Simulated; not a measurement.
The system is PaCl4.

```
Pa Cl
1.0
    -4.18850    4.18850    3.74050
     4.18850   -4.18850    3.74050
     4.18850    4.18850   -3.74050
Pa Cl
2 8
Direct
  0.75000 0.25000 0.50000
  0.00000 0.00000 0.00000
  0.08000 0.38700 0.30700
  0.13700 0.33000 0.80700
  0.08000 0.77300 0.69300
  0.52300 0.33000 0.19300
  0.67000 0.47700 0.80700
  0.61300 0.92000 0.69300
  0.67000 0.86300 0.19300
  0.22700 0.92000 0.30700
```

* Program: an electronic-structure code
* Task: single point
* Functional: PBE
* Potentials or basis: built-in PAW
* Cutoff: 420 eV (not typed: the program's choice for these potentials)
* k mesh: 5 × 5 × 5
* Occupations: fermi-dirac, width 0.05 eV
* Spin: no spin polarisation

On this cell: pressure 1.3 GPa; largest force 0.240 eV/Å; band gap on the k mesh none (metal or under the smearing width).

The same run follows on a disturbed copy (atoms moved at random, drawn with an rms of 0.05 Å):

```
Pa Cl
1.0
    -4.18850    4.18850    3.74050
     4.18850   -4.18850    3.74050
     4.18850    4.18850   -3.74050
Pa Cl
2 8
Direct
  0.75019 0.24540 0.50232
  0.99882 0.99293 0.99867
  0.07332 0.37954 0.30644
  0.14893 0.33777 0.81033
  0.09004 0.77927 0.70293
  0.53410 0.33755 0.19568
  0.67207 0.48050 0.80785
  0.60351 0.92391 0.70157
  0.66682 0.85638 0.19575
  0.22935 0.92601 0.31519
```

Task: What changes?

Result: The energy (extrapolated to zero smearing) moves by +7.1 meV/atom; pressure 0.8 GPa; largest force 0.498 eV/Å; band gap on the k mesh none (metal or under the smearing width).

Forces in eV/Å, atoms in the order of the input:
```
Pa  -0.053 -0.018  0.133
Pa   0.353 -0.262  0.112
Cl   0.143  0.024 -0.014
Cl  -0.015 -0.042 -0.496
Cl  -0.376 -0.052 -0.125
Cl   0.015  0.025 -0.406
Cl   0.207  0.009  0.116
Cl  -0.122  0.133  0.424
Cl  -0.105  0.022  0.150
Cl  -0.047  0.161  0.106
```

Stress tensor (GPa, compression positive):
```
 1.72 -0.01 -0.02
-0.01  0.71 -0.06
-0.02 -0.06 -0.09
```

Caveats: spin-orbit coupling is left out, which moves the levels of the heavy elements.

Time and hardware: of two timed runs behind this (PBE single point; inputs of 10 atoms), the shorter took 6.2 s of wall time and the longer 33 s, on 4 threads of Arm Neoverse V1. Launch command: `dft run input.yaml --threads 4 --pin off --max-ram 10240MiB --backend cpu --events-out ev --progress --plain --runs-dir out`. The hosts were shared, so the times are rough. The program was a development build.
